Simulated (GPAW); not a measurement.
# InP (F-43m) in GPAW: further runs, part 2 of 2

GPAW 26.7.0. The steps go on from the part before.

### 4 Equation of state, PBE

Contents of run.py:

```python
import spglib
from ase import Atoms
from ase.eos import EquationOfState
from ase.io import Trajectory, read
from ase.units import GPa
from gpaw import GPAW, PW, setup_paths

setup_paths.insert(0, '.')

atoms = read('InP.cif')
cell, positions, numbers = spglib.find_primitive(
    (atoms.cell[:], atoms.get_scaled_positions(), atoms.numbers), symprec=1e-4)
atoms = Atoms(numbers, cell=cell, scaled_positions=positions, pbc=True)

traj = Trajectory('eos.traj', 'w')
volumes, energies = [], []
for x in [0.94, 0.96, 0.98, 1.0, 1.02, 1.04, 1.06]:
    a = atoms.copy()
    a.set_cell(atoms.cell * x**(1 / 3), scale_atoms=True)
    calc = GPAW(mode=PW(600),
                xc='PBE',
                kpts={'size': (6, 6, 6), 'gamma': True},
                occupations={'name': 'fermi-dirac', 'width': 0.05},
                nbands=18,
                convergence={'density': 1e-05, 'energy': 1e-05},
                maxiter=150,
                txt=f'eos-{x:.2f}.txt')
    a.calc = calc
    energies.append(a.get_potential_energy(force_consistent=True))
    volumes.append(a.get_volume())
    p = -a.get_stress()[:3].mean() / GPa
    calc.write(f'eos-{x:.2f}.gpw')
    traj.write(a)
    print(f'{x:.2f} {volumes[-1]:10.4f} A^3 {energies[-1]:14.6f} eV {p:9.3f} GPa', flush=True)

v0, e0, B = EquationOfState(volumes, energies, eos='birchmurnaghan').fit()
print(f'V0 = {v0:.4f} A^3, E0 = {e0:.6f} eV, B0 = {B / GPa:.2f} GPa')
```

Contents of InP.cif:

```cif
data_InP
_cell_length_a 5.86100000
_cell_length_b 5.86100000
_cell_length_c 5.86100000
_cell_angle_alpha 90.00000000
_cell_angle_beta 90.00000000
_cell_angle_gamma 90.00000000
_space_group_name_H-M_alt 'F-43m'
_space_group_name_Hall 'F -4 2 3'
_space_group_IT_number 216
loop_
_space_group_symop_operation_xyz
'x,y,z'
'y,-x,-z'
'-x,-y,z'
'-y,x,-z'
'x,-y,-z'
'y,x,z'
'-x,y,-z'
'-y,-x,z'
'z,x,y'
'-z,y,-x'
'z,-x,-y'
'-z,-y,x'
'-z,x,-y'
'z,y,x'
'-z,-x,y'
'z,-y,-x'
'y,z,x'
'-x,-z,y'
'-y,z,-x'
'x,-z,-y'
'-y,-z,x'
'x,z,y'
'y,-z,-x'
'-x,z,-y'
'x,y+1/2,z+1/2'
'y,-x+1/2,-z+1/2'
'-x,-y+1/2,z+1/2'
'-y,x+1/2,-z+1/2'
'x,-y+1/2,-z+1/2'
'y,x+1/2,z+1/2'
'-x,y+1/2,-z+1/2'
'-y,-x+1/2,z+1/2'
'z,x+1/2,y+1/2'
'-z,y+1/2,-x+1/2'
'z,-x+1/2,-y+1/2'
'-z,-y+1/2,x+1/2'
'-z,x+1/2,-y+1/2'
'z,y+1/2,x+1/2'
'-z,-x+1/2,y+1/2'
'z,-y+1/2,-x+1/2'
'y,z+1/2,x+1/2'
'-x,-z+1/2,y+1/2'
'-y,z+1/2,-x+1/2'
'x,-z+1/2,-y+1/2'
'-y,-z+1/2,x+1/2'
'x,z+1/2,y+1/2'
'y,-z+1/2,-x+1/2'
'-x,z+1/2,-y+1/2'
'x+1/2,y,z+1/2'
'y+1/2,-x,-z+1/2'
'-x+1/2,-y,z+1/2'
'-y+1/2,x,-z+1/2'
'x+1/2,-y,-z+1/2'
'y+1/2,x,z+1/2'
'-x+1/2,y,-z+1/2'
'-y+1/2,-x,z+1/2'
'z+1/2,x,y+1/2'
'-z+1/2,y,-x+1/2'
'z+1/2,-x,-y+1/2'
'-z+1/2,-y,x+1/2'
'-z+1/2,x,-y+1/2'
'z+1/2,y,x+1/2'
'-z+1/2,-x,y+1/2'
'z+1/2,-y,-x+1/2'
'y+1/2,z,x+1/2'
'-x+1/2,-z,y+1/2'
'-y+1/2,z,-x+1/2'
'x+1/2,-z,-y+1/2'
'-y+1/2,-z,x+1/2'
'x+1/2,z,y+1/2'
'y+1/2,-z,-x+1/2'
'-x+1/2,z,-y+1/2'
'x+1/2,y+1/2,z'
'y+1/2,-x+1/2,-z'
'-x+1/2,-y+1/2,z'
'-y+1/2,x+1/2,-z'
'x+1/2,-y+1/2,-z'
'y+1/2,x+1/2,z'
'-x+1/2,y+1/2,-z'
'-y+1/2,-x+1/2,z'
'z+1/2,x+1/2,y'
'-z+1/2,y+1/2,-x'
'z+1/2,-x+1/2,-y'
'-z+1/2,-y+1/2,x'
'-z+1/2,x+1/2,-y'
'z+1/2,y+1/2,x'
'-z+1/2,-x+1/2,y'
'z+1/2,-y+1/2,-x'
'y+1/2,z+1/2,x'
'-x+1/2,-z+1/2,y'
'-y+1/2,z+1/2,-x'
'x+1/2,-z+1/2,-y'
'-y+1/2,-z+1/2,x'
'x+1/2,z+1/2,y'
'y+1/2,-z+1/2,-x'
'-x+1/2,z+1/2,-y'
loop_
_atom_site_label
_atom_site_type_symbol
_atom_site_symmetry_multiplicity
_atom_site_Wyckoff_symbol
_atom_site_fract_x
_atom_site_fract_y
_atom_site_fract_z
_atom_site_occupancy
In1 In 4 a 0.0000000000 0.0000000000 0.0000000000 1
P1 P 4 c 0.2500000000 0.2500000000 0.2500000000 1
```

Potentials or basis: PAW data sets generated in the run's folder for this functional, pw.

The run is started by

```bash
$ gpaw-setup -f PBE In P
$ OMP_NUM_THREADS=1 python run.py
```

It converged, with:

* Equilibrium volume: 26.35 Å³/atom
* Bulk modulus: 61 GPa
* Pressure derivative of the bulk modulus: 4.6

Energy against volume, from the lowest point:
```tsv
volume (Å³/atom)	energy (meV/atom)
23.657	63.35
24.160	40.18
24.663	22.81
25.167	10.67
25.670	3.24
26.173	0.00
26.677	0.53
```

### 5 Overview

```csv
level,potentials or basis,eigensolver,V0 of scaled cells (Å³/atom),B0 (GPa)
revTPSS,"GPAW PAW data sets (gpaw-data 1.2.1), pw",davidson,-,-
PBE,"GPAW PAW data sets (gpaw-data 1.2.1), pw",-,26.35,61
PBE,"PAW data sets generated in the run's folder for this functional, pw",-,26.35,61
```

Alike in all rows: task equation of state; no spin polarisation; cell as given; k mesh 6 × 6 × 6; cutoff (eV) 600; smearing fermi-dirac 0.05 eV.

Caveats: the PAW data sets were made with another functional, which shifts forces and pressure a little (some runs).

Total energies depend on the potentials used, so only differences within one code and one set of settings carry meaning.

### 6 Against experiment

Step 3. A measured bulk modulus of InP is 71 GPa (a printed reference work, data compilation); the calculated 61 GPa misses it by -14.7 %. The fit is for a static lattice scaled at fixed shape and fixed fractional positions.

Step 4. A measured bulk modulus of InP is 71 GPa (a printed reference work, data compilation); the calculated 61 GPa misses it by -14.7 %. The fit is for a static lattice scaled at fixed shape and fixed fractional positions.
